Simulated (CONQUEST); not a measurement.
# GaP under changes of volume

One of the cells (20.236 Å³/atom); the others are scaled copies at fixed shape and fractional positions:

```
CELL_PARAMETERS angstrom
3.84172 0.00000 0.00000
0.00000 6.33293 0.00000
0.00000 0.00000 6.65405
ATOMIC_POSITIONS crystal
Ga 0.00000 0.00005 0.66667
Ga 0.50000 0.00005 0.16667
Ga 0.00000 0.50005 0.33333
Ga 0.50000 0.50005 0.83333
P 0.00000 0.37395 0.66667
P 0.50000 0.37395 0.16667
P 0.00000 0.87395 0.33333
P 0.50000 0.87395 0.83333
```

Measurements of this composition are mostly on another form, of space group No. 216.

```yaml
Program: CONQUEST 1.3
Functional: PBEsol
Potentials_or_basis: PseudoDojo NC PBEsol, DZP, grid of 36 × 60 × 64 points
k_mesh: 7 × 4 × 4
Occupations: fermi-dirac, width 0.05 eV
Spin: no spin polarisation
```

```csv
volume (Å³/atom),energy over the lowest point (meV/atom),pressure (GPa),gap on the mesh (eV),largest force (eV/Å)
19.022,25.29,6.5,1.28,0.046
19.427,11.70,4.3,1.32,0.038
19.831,?,?,?,?
20.236,0.00,0.5,1.27,0.023
20.641,0.97,-1.2,1.22,0.011
21.046,6.00,-2.8,1.17,0.002
21.450,14.55,-4.0,1.12,0.010
```

**Question.** What does the run at 19.831 Å³/atom give?

**Answer.** Energy over the lowest point 3.48 meV/atom; pressure 2.3 GPa; gap on the mesh 1.31 eV; largest force 0.030 eV/Å.

Worked out: A Birch-Murnaghan fit of order 3 (a polynomial in V^(-2/3)) to the other rows has its minimum at 20.34 Å³/atom with B0 = V·E''(V) = 85 GPa and B' = 3.8 at fixed shape and positions, which overstates the stiffness. It gives 3.44 meV/atom at 19.831 Å³/atom, against the run's 3.48, and -dE/dV = 2.3 GPa, against 2.3. A parabola through the other rows of the gap, of slope -0.794 eV per unit of ln V there, gives 1.29 eV, against the run's 1.31.

Energies are extrapolated to zero smearing.

Caveats: an odd mesh through Γ misses points on the zone boundary, where band edges often lie; the basis of atomic orbitals isn't converged, which shifts pressures, moduli and gaps. Spin-orbit coupling on Ga is left out.

Run times: 7 timed runs behind this (PBEsol equation of state) took 1.7 to 2 min of wall time each (median 1.9 min), on one thread of AMD EPYC 7R43 (Zen 3). Launch command: `OMP_NUM_THREADS=1 Conquest`. The hosts were shared, so the times are rough.
